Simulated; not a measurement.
Crystal: YbNi2.

```
Yb Ni
1.0
     0.00000    3.54950    3.54950
     3.54950    0.00000    3.54950
     3.54950    3.54950    0.00000
Yb Ni
2 4
Direct
  0.75000 0.75000 0.75000
  0.50000 0.50000 0.50000
  0.12500 0.62500 0.12500
  0.12500 0.12500 0.62500
  0.62500 0.12500 0.12500
  0.12500 0.12500 0.12500
```

Base run:

* Program: an electronic-structure code
* Functional: PBEsol
* Potentials or basis: built-in PAW
* Cutoff: 420 eV
* Density cutoff: 1680 eV
* k mesh: 7 × 7 × 7
* Occupations: fermi-dirac, width 0.05 eV
* Spin: collinear spin, ferromagnetic start
* Starting moments: [1.0, 1.0, 1.0, 1.0, 1.0, 1.0] μB

Its results: band gap on the k mesh none (metal or under the smearing width); pressure -4.7 GPa; net moment 0.00 μB per cell.

**Question.** After a change of settings the same cell gave: band gap on the k mesh none (metal or under the smearing width); pressure -9.8 GPa; net moment 0.00 μB per cell. Which change was it?
A. functional from PBEsol to BLYP
B. functional from PBEsol to LDA
C. functional from PBEsol to r2SCAN; cutoff from 420 eV to 500 eV; density cutoff from 1680 eV to 2000 eV

**Answer.** B.

LDA binds more tightly than PBEsol, so the same cell stands under less pressure.

Caveats: spin-orbit coupling is left out, which moves the levels of the heavy elements; without U or exact exchange the f levels are misplaced, which can close gaps and shift moments and volumes; the PAW data sets come from PBE, with cores solved anew for the run's functional, which leaves a small shift of forces and pressure.

Not every run made on this cell is shown here.

Run times: 6 timed runs behind this (inputs of 6 atoms) took 37 s to 6 min of wall time each (median 3 min), on 1 to 2 threads of various Arm Neoverse and Intel Xeon processors. Of these: PBEsol single point, 37 s on one thread; BLYP band structure, 38 s on 2 threads; LDA band structure, 75 s on 2 threads; r2SCAN band structure, 4.8 min on 2 threads. Each time covers all that its run computed. The hosts were shared, and the program was a development build.
